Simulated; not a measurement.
The system is SrB6.

```
CELL_PARAMETERS angstrom
4.19000 0.00000 0.00000
0.00000 4.19000 0.00000
0.00000 0.00000 4.19000
ATOMIC_POSITIONS crystal
Sr 0.00000 0.00000 0.00000
B 0.50000 0.79300 0.50000
B 0.50000 0.20700 0.50000
B 0.79300 0.50000 0.50000
B 0.20700 0.50000 0.50000
B 0.50000 0.50000 0.79300
B 0.50000 0.50000 0.20700
```

| Item | Value |
| --- | --- |
| Program | unnamed code |
| Task | relaxation of cell and atoms |
| Functional | r2SCAN |
| Potentials or basis | built-in PAW |
| Cutoff | 500 eV (not typed: the program's choice for these potentials) |
| k mesh | 6 × 6 × 6 |
| Occupations | fermi-dirac, width 0.05 eV |
| Spin | no spin polarisation |

At the start: volume 10.51 Å³/atom.

Q: Where does the relaxation end?

A: It ends after 5 steps and the volume is 10.49 Å³/atom (-0.2 %); space group Pm-3m (No. 221, to 0.05 Å).

Step by step:
```
step  energy change (eV)  largest force (eV/Å)  volume (Å³)
   1              0.0000                0.8674        73.56
   2             -0.0273                0.4694        73.22
   3             -0.0392                0.0045        73.54
   4             -0.0393                0.0019        73.45
   5             -0.0393                0.0021        73.45
```

Final structure:
```yaml
crystal:
  lattice:
    - [4.18784, 0.00000, 0.00000]
    - [0.00000, 4.18784, 0.00000]
    - [0.00000, 0.00000, 4.18784]
  atoms:
    - { symbol: Sr, position: [0.00000, 0.00000, 0.00000] }
    - { symbol: B, position: [0.50000, 0.79668, 0.50000] }
    - { symbol: B, position: [0.50000, 0.20332, 0.50000] }
    - { symbol: B, position: [0.79668, 0.50000, 0.50000] }
    - { symbol: B, position: [0.20332, 0.50000, 0.50000] }
    - { symbol: B, position: [0.50000, 0.50000, 0.79668] }
    - { symbol: B, position: [0.50000, 0.50000, 0.20332] }
```

Caveat: the plane-wave basis is chosen anew once the cell has moved, so the energies of steps on either side of that aren't comparable; the PAW data sets come from PBE, with cores solved anew for the run's functional, which leaves a small shift of forces and pressure.

Cost: the r2SCAN cell relaxation behind this (7 atoms in its input) took 6.2 s (wall time) on 4 threads of AMD EPYC 7R13 (Zen 3), with a peak memory of 0.57 GiB. Launch command: `dft run input.yaml --threads 4 --pin off --max-ram 11264MiB --backend cpu --events-out ev --progress --plain --runs-dir out`. The host was shared, and the program was a development build.
